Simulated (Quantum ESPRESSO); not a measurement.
## HfB in Quantum ESPRESSO: convergence with density cutoff

Input of the first run (density cutoff 180 Ry); the others differ in this setting and in those tied to it:

pw.in

```
&CONTROL
  calculation = 'scf'
  prefix = 'pwscf'
  outdir = './tmp'
  pseudo_dir = './pseudo'
  tprnfor = .true.
  tstress = .true.
  disk_io = 'nowf'
/
&SYSTEM
  ibrav = 0
  nat = 2
  ntyp = 2
  ecutwfc = 45
  ecutrho = 180
  nbnd = 13
  occupations = 'smearing'
  smearing = 'gaussian'
  degauss = 0.00999582
/
&ELECTRONS
  conv_thr = 4d-10
  electron_maxstep = 120
  mixing_beta = 0.5
/
ATOMIC_SPECIES
Hf   178.4900 hf_pbesol_v1.uspp.F.UPF
B     10.8100 b_pbesol_v1.4.uspp.F.UPF
CELL_PARAMETERS angstrom
   0.0000000000    2.3100000000    2.3100000000
   2.3100000000    0.0000000000    2.3100000000
   2.3100000000    2.3100000000    0.0000000000
ATOMIC_POSITIONS crystal
Hf     0.4967940000    0.5114140000    0.5084570000
B     -0.0096450000   -0.0053920000   -0.0071830000
K_POINTS automatic
10 10 10 0 0 0
```

Potentials or basis: GBRV 1.5 PBEsol.

The run is started by

```bash
$ OMP_NUM_THREADS=1 pw.x -in pw.in > pw.out
```

The cell isn't the ideal one: atoms moved at random, drawn with an rms of 0.05 Å.

Hardware: 1 thread of Intel(R) Xeon(R) 6975P-C (Granite Rapids), on a shared host.

```
density cutoff  energy less the tightest run, at zero smearing (meV/atom)  pressure (GPa)  SCF cycles  CPU time (s)  peak memory (GiB)
        180 Ry                                                       0.46           25.63          10            66               0.17
        225 Ry                                                      -0.42           25.70          10            72               0.18
        270 Ry                                                       0.10           25.67          10            65               0.21
        315 Ry                                                      -0.27           25.67          10            70               0.23
        360 Ry                                                      -0.06           25.69          10            66               0.25
        450 Ry                                                      -0.09           25.68          10            69               0.31
        540 Ry                                                       0.01           25.67          10            66               0.36
        720 Ry                                                       0.00           25.67          10            70                0.5
```

Against the tightest run, the energy stays within 1 meV/atom from 180 Ry on; the pressure stays within 0.1 GPa from 180 Ry on. The tightest run that finished is the yardstick and may itself not be fully converged.

The run has no spin-orbit coupling, so splittings on Hf are missing.

Quantum ESPRESSO was version 7.5.
